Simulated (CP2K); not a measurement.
**BeCo under changes of volume**

One of the cells (8.849 Å³/atom); the others are scaled copies at fixed shape and fractional positions:

```xyz
2
Lattice="2.6060 0.0000 0.0000 0.0000 2.6060 0.0000 0.0000 0.0000 2.6060" Properties=species:S:1:pos:R:3 pbc="T T T"
Co    1.3030    1.3030    1.3030
Be    0.0000    0.0000    0.0000
```

- Program: CP2K 2026.2
- Functional: PBE
- Potentials or basis: POTENTIAL_UZH Co GTH-PBE-q17, Be GTH-PBE-q4; TZVP-MOLOPT-PBE-GTH basis
- Density cutoff: 11565 eV
- k mesh: 10 × 10 × 10
- Occupations: fermi-dirac, width 0.05 eV
- Spin: collinear spin, ferromagnetic start
- Starting moments: [2.0, 0.0] μB

```csv
volume (Å³/atom),energy over the lowest point (meV/atom),pressure (GPa),moment (μB per cell)
8.318,15.58,11.7,0.43
8.495,5.40,6.8,0.46
8.672,0.38,2.4,0.48
8.849,0.00,-1.6,0.50
9.026,?,?,?
9.203,11.74,-8.4,0.53
9.380,22.77,-11.3,0.55
```

Task: What does the run at 9.026 Å³/atom give?

Result: Energy over the lowest point 4.13 meV/atom; pressure -5.2 GPa; moment 0.52 μB per cell.

Worked out: A Birch-Murnaghan fit of order 3 (a polynomial in V^(-2/3)) to the other rows has its minimum at 8.77 Å³/atom with B0 = V·E''(V) = 198 GPa and B' = 4.3. It gives 3.98 meV/atom at 9.026 Å³/atom, against the run's 4.13, and -dE/dV = -5.3 GPa, against -5.2. A straight line through the other rows of the moment, of slope 0.108 μB per Å³/atom, gives 0.51 μB, against the run's 0.52.

Energies are extrapolated to zero smearing.

Caveats: the basis of atomic orbitals isn't converged, which shifts pressures, moduli and gaps.

Run times: 7 timed runs behind this (PBE single point; inputs of 2 atoms) took 1.7 to 3.8 min of wall time each (median 2.4 min), on one thread of Arm Neoverse V1. Launch command: `OMP_NUM_THREADS=1 cp2k.psmp -i beco_eos.inp -o beco_eos.out`. The hosts were shared with other jobs, which can slow a run.
